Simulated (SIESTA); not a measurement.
Crystal: TiMo.

```xyz
2
Lattice="1.5936 -2.3604 0.0000 1.5936 2.3604 0.0000 0.0000 0.0000 4.2507" Properties=species:S:1:pos:R:3 pbc="T T T"
Mo    0.0000    0.0000    0.0000
Ti    1.5936    0.0000    2.1254
```

The cell comes from a database or a generator and needn't be the stable form of this composition.

| Item | Value |
| --- | --- |
| Program | SIESTA 5.4.2 |
| Task | single point |
| Functional | PBE |
| Potentials or basis | PseudoDojo 0.4 standard (PBE files) |
| Basis | DZP (energy shift 0.003 Ry; two zetas on semicore shells) |
| Grid cutoff | 800 Ry |
| Energy shift | 0.003 Ry |
| k mesh | 10 × 10 × 6 |
| Occupations | fermi-dirac, width 0.05 eV |
| Spin | no spin polarisation |

On this cell: pressure 1.1 GPa; largest force under 0.003 eV/Å; band gap on the k mesh none (metal or under the smearing width).

The same run follows on a disturbed copy (atoms moved at random, drawn with an rms of 0.05 Å):

```xyz
2
Lattice="1.5936 -2.3604 0.0000 1.5936 2.3604 0.0000 0.0000 0.0000 4.2507" Properties=species:S:1:pos:R:3 pbc="T T T"
Mo    0.0211   -0.0085    0.0239
Ti    1.5814   -0.0215    2.1206
```

Q: What changes?

A: The energy (extrapolated to zero smearing) moves by +3.5 meV/atom; pressure 1.2 GPa; largest force 0.309 eV/Å; band gap on the k mesh none (metal or under the smearing width).

Forces in eV/Å, atoms in the order of the input:
```
Mo  -0.225 -0.041 -0.207
Ti   0.226  0.041  0.207
```

Stress tensor (GPa, compression positive):
```
 1.47 -0.03  0.05
-0.03 -0.50  0.01
 0.05  0.01  2.53
```

Caveats: the basis of atomic orbitals isn't converged, which shifts pressures, moduli and gaps.

Of two timed runs behind this (PBE single point; inputs of 2 atoms), the shorter needed 2.1 min of wall time and the longer 2.2 min, on one thread of Arm Neoverse V1. Launch command of the longer: `siesta < TiMo.fdf > TiMo.out 2>&1`. The hosts were shared with other jobs.
